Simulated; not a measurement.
## Calculated with an electronic-structure code: BaTiO$_{3}$, single run

The command:

```bash
dft run input.yaml --threads 1 --pin off --max-ram 2560MiB --backend cpu --events-out ev --progress --plain --runs-dir out
```

The input file (plane waves):

```yaml
crystal:
  lattice:
    - [3.96674833, 0.0, 0.0]
    - [0.0, 3.96674833, 0.0]
    - [0.0, 0.0, 3.98370661]
  atoms:
    - { symbol: Ba, position: [0.0, 0.0, 0.0] }
    - { symbol: Ti, position: [0.5, 0.5, 0.482] }
    - { symbol: O, position: [0.5, 0.5, 0.016] }
    - { symbol: O, position: [0.5, 0.0, 0.515] }
    - { symbol: O, position: [0.0, 0.5, 0.515] }
  symmetry: { tolerance: 0.0003 }
kpoints:
  mp_grid: { grid: [5, 5, 5], shift: [0, 0, 0] }
magnetization:
  spin_polarized: false
scf:
  occupations: { method: fermi_dirac }
  conv_thr: 60
  max_iter: 80
hamiltonian:
  pseudopotentials: { kind: paw }
  xc: r2scan
basis:
  ecutwfc: 500
output:
  forces: true
  stress: true
  eigenvalues: true
```

Origin of the cell: a database entry, scaled a little.

Output:

```
Error: YAML parse error: error: line 19 column 3: unknown field `conv_thr`, expected one of max_iter, algorithm, n_extra_bands, self_checks, convergence, lower_state_search, omitted_lower_state_checks, lower_solution_reach, mixing, occupations, eigensolver, initial_density, exx
  --> <input>:19:3
   |
17 | scf:
18 |   occupations: { method: fermi_dirac }
19 |   conv_thr: 60
   |   ^ unknown field `conv_thr`, expected one of max_iter, algorithm, n_extra_bands, self_checks, convergence, lower_state_search, omitted_lower_state_checks, lower_solution_reach, mixing, occupations, eigensolver, initial_density, exx
20 |   max_iter: 80
21 | hamiltonian:
   |
```

Problem. What is wrong with this input?

Solution. It holds a keyword of another program: `scf.conv_thr` typed as 60. The input was rejected before any iteration.

Time and hardware: the run behind this (5 atoms in its input) lasted 0.03 s of wall time on one thread of Intel Xeon 6975P-C (Granite Rapids). The host was shared, and the program was a development build.
